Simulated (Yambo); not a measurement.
# CdSe (Cadmoselite) (P6_3mc) in Yambo: notebook

The runs below take CdSe (Cadmoselite) through optical spectrum, with PBEsol.

Program: Yambo 5.3.0. These are calculated values, not measurements. Logs are shortened: lines on timing, memory, paths and dates and some standing lists are left out, and cuts for length are marked.

## 1. The structure

The structure is hexagonal, space group P6_3mc (No. 186). The conventional cell has a = 4.300 Å, b = 4.300 Å, c = 7.020 Å, α = 90.00°, β = 90.00°, γ = 120.00°. Around Cd (site symmetry 3m) lie 4 Se at 2.61 to 2.70 Å. Se (site symmetry 3m) is surrounded by 4 Cd at 2.61 to 2.70 Å.

## 2. Optical spectrum, PBEsol

Contents of optics0.in:

```
optics
chi
Chimod= "IP"
% BndsRnXd
 1 | 61 |
%
% LongDrXd
 1 | 0 | 0 |
%
% QpntsRXd
 1 | 1 |
%
% EnRngeXd
 0 | 20 | eV
%
% DmRngeXd
 0.1 | 0.1 | eV
%
ETStpsXd= 200
```

Contents of scf.in:

```
&CONTROL
  calculation = 'scf'
  prefix = 'pwscf'
  outdir = './tmp'
  pseudo_dir = './pseudo'
/
&SYSTEM
  ibrav = 0
  nat = 4
  ntyp = 2
  ecutwfc = 102
  nbnd = 48
  occupations = 'smearing'
  smearing = 'fd'
  degauss = 0.00367493
  force_symmorphic = .true.
/
&ELECTRONS
  conv_thr = 8d-10
  electron_maxstep = 120
  mixing_beta = 0.5
/
ATOMIC_SPECIES
Cd   112.4140 Cd.upf
Se    78.9710 Se.upf
CELL_PARAMETERS angstrom
   4.3000000000    0.0000000000    0.0000000000
  -2.1500000000    3.7239092363    0.0000000000
   0.0000000000    0.0000000000    7.0200000000
ATOMIC_POSITIONS crystal
Cd     0.6666666667    0.3333333333    0.5000000000
Cd     0.3333333333    0.6666666667    0.0000000000
Se     0.6666666667    0.3333333333    0.8850000000
Se     0.3333333333    0.6666666667    0.3850000000
K_POINTS automatic
6 6 4 0 0 0
```

Contents of nscf.in:

```
&CONTROL
  calculation = 'nscf'
  prefix = 'pwscf'
  outdir = './tmp'
  pseudo_dir = './pseudo'
/
&SYSTEM
  ibrav = 0
  nat = 4
  ntyp = 2
  ecutwfc = 102
  nbnd = 66
  occupations = 'fixed'
  force_symmorphic = .true.
/
&ELECTRONS
  conv_thr = 1d-08
  diago_full_acc = .true.
  diago_thr_init = 1d-06
/
ATOMIC_SPECIES
Cd   112.4140 Cd.upf
Se    78.9710 Se.upf
CELL_PARAMETERS angstrom
   4.3000000000    0.0000000000    0.0000000000
  -2.1500000000    3.7239092363    0.0000000000
   0.0000000000    0.0000000000    7.0200000000
ATOMIC_POSITIONS crystal
Cd     0.6666666667    0.3333333333    0.5000000000
Cd     0.3333333333    0.6666666667    0.0000000000
Se     0.6666666667    0.3333333333    0.8850000000
Se     0.3333333333    0.6666666667    0.3850000000
K_POINTS automatic
3 3 4 0 0 0
```

Potentials or basis: PseudoDojo 0.4.1 SR PBEsol standard.

On the command line:

```sh
$ OMP_NUM_THREADS=1 pw.x -in scf.in > scf.out
$ OMP_NUM_THREADS=1 pw.x -in nscf.in > nscf.out
$ cd tmp/pwscf.save; p2y; mv SAVE ../..; cd ../..
$ OMP_NUM_THREADS=1 yambo
$ OMP_NUM_THREADS=1 yambo -F optics0.in -J optics0 -C optics0_out
```

Yambo's report:

```text
[... sections 02.01 to 02.04 as in the set-up run ...]

  [02.05] Energies & Occupations
  ==============================

  [X] === General ===
  [X] Electronic Temperature                        :  0.000000  0.000000 [eV K]
  [X] Bosonic    Temperature                        :  0.000000  0.000000 [eV K]
  [X] Finite Temperature mode                       : no
  [X] El. density                                   :  0.64051E+24 [cm-3]
  [X] Fermi Level                                   :  7.640057 [eV]

  [X] === Gaps and Widths ===
  [X] Conduction Band Min                           :  0.577094 [eV]
  [X] Valence Band Max                              :  0.000000 [eV]
  [X] Filled Bands                                  :   36
  [X] Empty Bands                                   :   37   66
  [X] Direct Gap                                    :  0.577094 [eV]
  [X] Direct Gap localized at k                     :  1
  [X] Indirect Gap                                  :  0.577094 [eV]
  [X] Indirect Gap between kpts                     :  1  1
  [X] Last valence band width                       :  1.806110 [eV]
  [X] 1st conduction band width                     :  3.690590 [eV]

 [03] Transferred momenta grid and indexing
 ==========================================

 IBZ Q-points                                      :  10
 BZ  Q-points                                      :   36

 K/Q-points units:
 rlu = crystal or reduced units; cc = cartesian coordinates; iku = interal k-units

 Q [ 1]         [rlu]:  0.000000  0.000000  0.000000
 Q [ 2]         [rlu]:  0.000000  0.000000  0.250000
 Q [ 3]         [rlu]:  0.000000  0.000000 -0.500000
 Q [ 4]         [rlu]: -0.12136E-16  0.33333       0.0000
 Q [ 5]         [rlu]: -0.12136E-16  0.33333      0.25000
 Q [ 6]         [rlu]: -0.12136E-16  0.33333     -0.50000
 Q [ 7]         [rlu]:  0.333333  0.333333  0.000000
 Q [ 8]         [rlu]:  0.333333  0.333333  0.250000
 Q [ 9]         [rlu]:  0.333333  0.333333 -0.500000
 Q [10]         [rlu]:  0.12136E-16 -0.33333      0.25000

 [WARNING] [Xd] User bands 1-61 break level degeneracy

 [04] Dipoles
 ============

  [04.01] Setup: observables and procedures
  =========================================

  [WARNING] [x,Vnl] slows the Dipoles computation. To neglect it rename the ns.kb_pp file
  [WF-Oscillators/G space/Transverse up loader] Normalization (few states)  min/max  :  0.000000  1.000000

  [WR./optics0//ndb.dipoles]------------------------------------------------------
   Brillouin Zone Q/K grids (IBZ/BZ)                :   10   36   10   36
   RL vectors                                       :  15435 [WF]
   Fragmentation                                    : yes
   Electronic Temperature                           :  0.000000 [K]
   Bosonic    Temperature                           :  0.000000 [K]
   DIP band range                                   :    1   61
   DIP band range limits                            :   36   37
   DIP e/h energy range                             : -1.000000 -1.000000 [eV]
   RL vectors in the sum                            :  15435
   [r,Vnl] included                                 : yes
   Bands ordered                                    : yes
   Direct v evaluation                              : no
   Approach used                                    : G-space v
   Dipoles computed                                 : R V P [G-space]
   Wavefunctions                                    : Perdew, Burke & Ernzerhof SOL(X)+Perdew, Burke & Ernzerhof SOL(C)

  [WARNING] [r,Vnl^pseudo] included in position and velocity dipoles.

  [WARNING] In case H contains other non local terms, these are neglected

 [05] Optics
 ===========

 [X-CG] R(p) Tot o/o(of R):    2914   32400     100
```

o-optics0.eps_q1_ip:

```text
# Absorption @ Q(1):   1.00000000      0.00000000      0.00000000    [q->0 direction]
#
# [ X ] Hartree size                              :  1
# [GEN] GF Energies                               : Perdew, Burke & Ernzerhof SOL(X)+Perdew, Burke & Ernzerhof SOL(C)
# [GEN] Green`s Function                          : T-ordered
#
# [GEN] Gauge                                     : Length
# [GEN] [r,Vnl] included                          : yes
#
#    E[1] [eV]          Im(eps)            Re(eps)
#
        0.000000           6.004496           43.74702
        0.100503           6.513002           44.63394
        0.201005           8.356331           47.54069
        0.301508           12.94831           53.29694
        0.402010           25.39963           63.04103
        0.502513           64.03481           67.00271
[... 192 lines left out ...]
        19.89950           0.362630           0.226971
        20.00000           0.338385           0.256518
#
```

Wall time 6.2 min (1 thread of Arm Neoverse V1, shared host); peak memory 0.29 GiB.

What came out:

```yaml
Band_gap_on_the_k_mesh_mean-field_level: 0.58 eV, direct
Electronic_dielectric_constant_along_the_field: 43.75
```

Dielectric function (along the field direction of the input):
```
energy (eV)  real part  imaginary part
       0.30      53.30           12.95
       1.31       6.15            3.20
       2.31      11.55            3.16
       3.32      11.78            4.99
       4.42      -3.35           10.93
       5.43      -0.24            2.90
       6.43       0.12            8.79
       7.54      -2.57            3.76
       8.54      -2.07            2.21
       9.55      -2.05            1.31
      10.65      -0.28            2.07
      11.66      -0.81            0.91
      12.66      -0.66            0.91
      13.77      -0.21            0.89
      14.77      -0.13            0.75
      15.78       0.07            0.56
      16.88       0.17            0.60
      17.89       0.17            0.44
      18.89       0.22            0.42
      20.00       0.26            0.34
```

Caveat: the k mesh is coarse (spacing up to 0.56 Å⁻¹), so the values aren't converged; spectra need much finer meshes, so this one isn't converged; independent-particle spectra lack excitons; an odd mesh through Γ misses points on the zone boundary, where band edges often lie.

## 3. Optical spectrum, PBEsol

Contents of optics1.in:

```
optics
chi
Chimod= "HARTREE"
% BndsRnXd
 1 | 61 |
%
NGsBlkXd= 3 Ry
% LongDrXd
 1 | 0 | 0 |
%
% QpntsRXd
 1 | 1 |
%
% EnRngeXd
 0 | 20 | eV
%
% DmRngeXd
 0.1 | 0.1 | eV
%
ETStpsXd= 200
```

scf.in is that of step 2.

nscf.in is that of step 2.

Potentials or basis: PseudoDojo 0.4.1 SR PBEsol standard.

On the command line:

```sh
$ OMP_NUM_THREADS=1 pw.x -in scf.in > scf.out
$ OMP_NUM_THREADS=1 pw.x -in nscf.in > nscf.out
$ cd tmp/pwscf.save; p2y; mv SAVE ../..; cd ../..
$ OMP_NUM_THREADS=1 yambo
$ OMP_NUM_THREADS=1 yambo -F optics1.in -J optics1 -C optics1_out
```

Yambo's report:

```text
[... sections 02.01 to 02.04 as in the set-up run ...]

  [02.05] Energies & Occupations
  ==============================

  [X] === General ===
  [X] Electronic Temperature                        :  0.000000  0.000000 [eV K]
  [X] Bosonic    Temperature                        :  0.000000  0.000000 [eV K]
  [X] Finite Temperature mode                       : no
  [X] El. density                                   :  0.64051E+24 [cm-3]
  [X] Fermi Level                                   :  7.640057 [eV]

  [X] === Gaps and Widths ===
  [X] Conduction Band Min                           :  0.577094 [eV]
  [X] Valence Band Max                              :  0.000000 [eV]
  [X] Filled Bands                                  :   36
  [X] Empty Bands                                   :   37   66
  [X] Direct Gap                                    :  0.577094 [eV]
  [X] Direct Gap localized at k                     :  1
  [X] Indirect Gap                                  :  0.577094 [eV]
  [X] Indirect Gap between kpts                     :  1  1
  [X] Last valence band width                       :  1.806110 [eV]
  [X] 1st conduction band width                     :  3.690590 [eV]

 [03] Transferred momenta grid and indexing
 ==========================================

 IBZ Q-points                                      :  10
 BZ  Q-points                                      :   36

 K/Q-points units:
 rlu = crystal or reduced units; cc = cartesian coordinates; iku = interal k-units

 Q [ 1]         [rlu]:  0.000000  0.000000  0.000000
 Q [ 2]         [rlu]:  0.000000  0.000000  0.250000
 Q [ 3]         [rlu]:  0.000000  0.000000 -0.500000
 Q [ 4]         [rlu]: -0.12136E-16  0.33333       0.0000
 Q [ 5]         [rlu]: -0.12136E-16  0.33333      0.25000
 Q [ 6]         [rlu]: -0.12136E-16  0.33333     -0.50000
 Q [ 7]         [rlu]:  0.333333  0.333333  0.000000
 Q [ 8]         [rlu]:  0.333333  0.333333  0.250000
 Q [ 9]         [rlu]:  0.333333  0.333333 -0.500000
 Q [10]         [rlu]:  0.12136E-16 -0.33333      0.25000

 [WARNING] [Xd] User bands 1-61 break level degeneracy

 [04] Dipoles
 ============

  [04.01] Setup: observables and procedures
  =========================================

  [WARNING] [x,Vnl] slows the Dipoles computation. To neglect it rename the ns.kb_pp file
  [WF-Oscillators/G space/Transverse up loader] Normalization (few states)  min/max  :  0.000000  1.000000

  [WR./optics1//ndb.dipoles]------------------------------------------------------
   Brillouin Zone Q/K grids (IBZ/BZ)                :   10   36   10   36
   RL vectors                                       :  15435 [WF]
   Fragmentation                                    : yes
   Electronic Temperature                           :  0.000000 [K]
   Bosonic    Temperature                           :  0.000000 [K]
   DIP band range                                   :    1   61
   DIP band range limits                            :   36   37
   DIP e/h energy range                             : -1.000000 -1.000000 [eV]
   RL vectors in the sum                            :  15435
   [r,Vnl] included                                 : yes
   Bands ordered                                    : yes
   Direct v evaluation                              : no
   Approach used                                    : G-space v
   Dipoles computed                                 : R V P [G-space]
   Wavefunctions                                    : Perdew, Burke & Ernzerhof SOL(X)+Perdew, Burke & Ernzerhof SOL(C)

  [WARNING] [r,Vnl^pseudo] included in position and velocity dipoles.

  [WARNING] In case H contains other non local terms, these are neglected

 [05] Optics
 ===========

 [X-CG] R(p) Tot o/o(of R):    2914   32400     100
```

o-optics1.eps_q1_inv_rpa_dyson:

```text
# Absorption @ Q(1):   1.00000000      0.00000000      0.00000000    [q->0 direction]
#
# [ X ] Hartree size                              :   73
# [GEN] GF Energies                               : Perdew, Burke & Ernzerhof SOL(X)+Perdew, Burke & Ernzerhof SOL(C)
# [GEN] Green`s Function                          : T-ordered
#
# [GEN] Gauge                                     : Length
# [GEN] [r,Vnl] included                          : yes
#
#    E[1] [eV]          Im(eps)            Re(eps)            Im(eps_o)          Re(eps_o)
#
        0.000000           5.812433           42.47614           6.004496           43.74702
        0.100503           6.302085           43.34100           6.513002           44.63394
        0.201005           8.072726           46.17353           8.356331           47.54069
        0.301508           12.45981           51.78014           12.94831           53.29694
        0.402010           24.25328           61.33867           25.39963           63.04103
        0.502513           60.92859           66.59351           64.03481           67.00271
[... 192 lines left out ...]
        19.89950           0.413358           0.534864           0.362630           0.226971
        20.00000           0.415934           0.612324           0.338385           0.256518
#
```

Run time: 6.4 min. Hardware: 1 thread of Arm Neoverse V1, shared host; peak memory 0.58 GiB.

What came out:

```
Band gap on the k mesh, mean-field level                              : 0.58 eV, direct
Electronic dielectric constant along the field                        : 42.48
Electronic dielectric constant along the field, independent particles : 43.75
```

Dielectric function (along the field direction of the input):
```
energy (eV)  real part  imaginary part
       0.30      51.78           12.46
       0.90      -9.93            9.44
       1.61      12.95            6.57
       2.31       9.99            2.91
       3.02       0.71            4.21
       3.62      -1.58           19.71
       4.32       3.06           19.17
       5.03      -4.88           22.67
       5.73       2.41            4.91
       6.33      -1.24            5.37
       7.04      -5.88            4.46
       7.74      -1.34            4.59
       8.44      -1.41            2.51
       9.05      -0.70            1.65
       9.75      -1.09            1.18
      10.45      -0.01            1.08
      11.16      -1.00            2.01
      11.76      -0.50            1.24
      12.46      -0.43            1.29
      13.17      -0.39            0.88
      13.87      -0.14            0.96
      14.47      -0.11            0.82
      15.18       0.06            0.54
      15.88       0.30            0.49
      16.58       0.14            0.47
      17.19       0.31            0.55
      17.89       0.27            0.49
      18.59       0.39            0.51
      19.30       0.41            0.42
      20.00       0.61            0.42
```

Caveat: the k mesh is coarse (spacing up to 0.56 Å⁻¹), so the values aren't converged; spectra need much finer meshes, so this one isn't converged; these spectra lack excitons; an odd mesh through Γ misses points on the zone boundary, where band edges often lie. Expect the measured gap to be larger: semilocal functionals such as PBEsol lack the derivative discontinuity.

(Part 1 of 2 ends here.)
